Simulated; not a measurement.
A plane-wave DFT run (scalar-relativistic PAW potentials unless the input names others): input and command.

```yaml
crystal:
  lattice:
    - [6.5555789188, 0.0, 0.0]
    - [-3.2777894594, 5.6772978802, 0.0]
    - [0.0, 0.0, 3.8917880243]
  atoms:
    - { symbol: Zr, position: [0.4180079624, 0.4180079624, 0.5] }
    - { symbol: Zr, position: [0.5819920376, 0.0, 0.5] }
    - { symbol: Zr, position: [0.0, 0.5819920376, 0.5] }
    - { symbol: As, position: [0.0, 0.0, 0.5] }
    - { symbol: As, position: [0.6666666667, 0.3333333333, 0.0] }
    - { symbol: As, position: [0.3333333333, 0.6666666667, 0.0] }
    - { symbol: Ru, position: [0.0, 0.2440841976, 0.0] }
    - { symbol: Ru, position: [0.2440841976, 0.0, 0.0] }
    - { symbol: Ru, position: [0.7559158024, 0.7559158024, 0.0] }
basis:
  ecutwfc: 420
kpoints:
  mp_grid: { grid: [6, 6, 10] }
hamiltonian:
  xc: pbe
  dispersion: d3bj
  pseudopotentials: { kind: nc }
scf:
  occupations: { method: gaussian, width: 0.1 }
  max_iter: 75
output:
  forces: true
  eigenvalues: true
  stress: true
magnetization:
  spin_polarized: true
  spin_orbit: true
```

```bash
dft run input.yaml --threads 2 --pin off --max-ram 5120MiB --backend cpu --events-out ev --progress --plain --runs-dir out
```

**Question.** What will the program do with this input?

**Answer.** The program refuses it, because of spin-orbit coupling on scalar files and without noncollinear: true (magnetization: not typed → {"spin_polarized": true, "spin_orbit": true}; hamiltonian.pseudopotentials: not typed → {"kind": "nc"}). Without those keys it is accepted.

Abridged log:
```
Error: 2 input errors — fix all and re-run
  1. inconsistent input (magnetization.spin_orbit, magnetization.noncollinear): true requires noncollinear: true — spin–orbit coupling acts on 2-spinor wavefunctions; set both flags
  2. inconsistent input (magnetization.spin_orbit, hamiltonian.pseudopotentials.kind): true requires a fully-relativistic hamiltonian.pseudopotentials.kind (nc_fr or paw_fr), or kind: all_electron without datasets and paw, which then solves Dirac's equation on LAPW. paw_fr resolves this project's PAW files (source: dft) by j as it reads them
```